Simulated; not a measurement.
# Gradients around a point defect in Na2S with Cu replacing Na

Defect: Cu replacing Na, neutral cell, 24 atoms; a supercell of Na2S (antifluorite type, Fm-3m) built from a computed structure from the Materials Project (it need not be an observed phase), with all atoms left at the host's positions.

```xyz
24
Lattice="0.0000 6.4983 6.4983 6.4983 0.0000 6.4983 6.4983 6.4983 0.0000" Properties=species:S:1:pos:R:3 pbc="T T T"
Cu    1.6246    1.6246    1.6246
Na    4.8737    4.8737    1.6246
Na    4.8737    1.6246    4.8737
Na    8.1229    4.8737    4.8737
Na    1.6246    4.8737    4.8737
Na    4.8737    8.1229    4.8737
Na    4.8737    4.8737    8.1229
Na    8.1229    8.1229    8.1229
Na    4.8737    4.8737    4.8737
Na    8.1229    8.1229    4.8737
Na    8.1229    4.8737    8.1229
Na   11.3720    8.1229    8.1229
Na    4.8737    8.1229    8.1229
Na    8.1229   11.3720    8.1229
Na    8.1229    8.1229   11.3720
Na   11.3720   11.3720   11.3720
S     0.0000    0.0000    0.0000
S     3.2492    3.2492    0.0000
S     3.2492    0.0000    3.2492
S     6.4983    3.2492    3.2492
S     0.0000    3.2492    3.2492
S     3.2492    6.4983    3.2492
S     3.2492    3.2492    6.4983
S     6.4983    6.4983    6.4983
```

Sites (sets of like atoms) are named by element and the number of their first atom in this list.

The defect sits at fractional position (0.1250, 0.1250, 0.1250).

Level of theory: DFT, PBE, plane waves and PAW, scalar-relativistic, 420 eV cutoff, Γ-centred 3×3×3 k-points, Fermi–Dirac smearing 0.01 eV.

Conventions: |V_zz| ≥ |V_yy| ≥ |V_xx|, η = (V_xx − V_yy)/V_zz, C_Q = eQV_zz/h.

Moments used: Q(63Cu) = -220.0 mb; Q(33S) = -69.40 mb; Q(23Na) = 104.0 mb.

Task: What gradients do the nuclei at and around the defect feel?

Result: The run is not spin-polarised.

```csv
site,atoms alike,distance (Å),to the next image (Å),V_zz (10²¹ V/m²),η,C_Q (MHz)
Cu,1,0.00,9.19,0.00,–,0
S17,4,2.81,7.08,5.41,0.00,-9.08
Na10,6,3.25,7.27,-0.16,0.68,-0.415
Na2,6,4.59,4.59,-0.037,0.61,-0.092
S20,4,5.39,5.39,-0.039,0.00,0.066
Na9,1,5.63,5.63,0.00,–,0
Na16,1,5.63,5.63,0.00,–,0
Na8,1,6.50,6.50,0.00,–,0
```

In the pure host every site is cubic and has no gradient, so all of these come from the defect and its images; values under about 0.05 can also be numerical noise.

The impurity has 4 S at 2.81 Å.

The defect repeats with the cell of 24 atoms, so it feels its images. Na2, S20, Na9, Na16 and Na8 lie about as near to a second image as to the first, so V_zz and η there (zeros too) aren't those beside a lone defect. The neighbours have not yet relaxed around the defect (largest force 0.57 eV/Å), and relaxing can change the values around it severalfold.

Hardware: 1 thread of Arm Neoverse V1 (aarch64; 8 cores open to the job, memory cap 3.0 GiB, no GPU), a shared host with a load of 0.3 a core. Wall time 43 s, CPU time 43 s, peak memory 0.87 GiB.
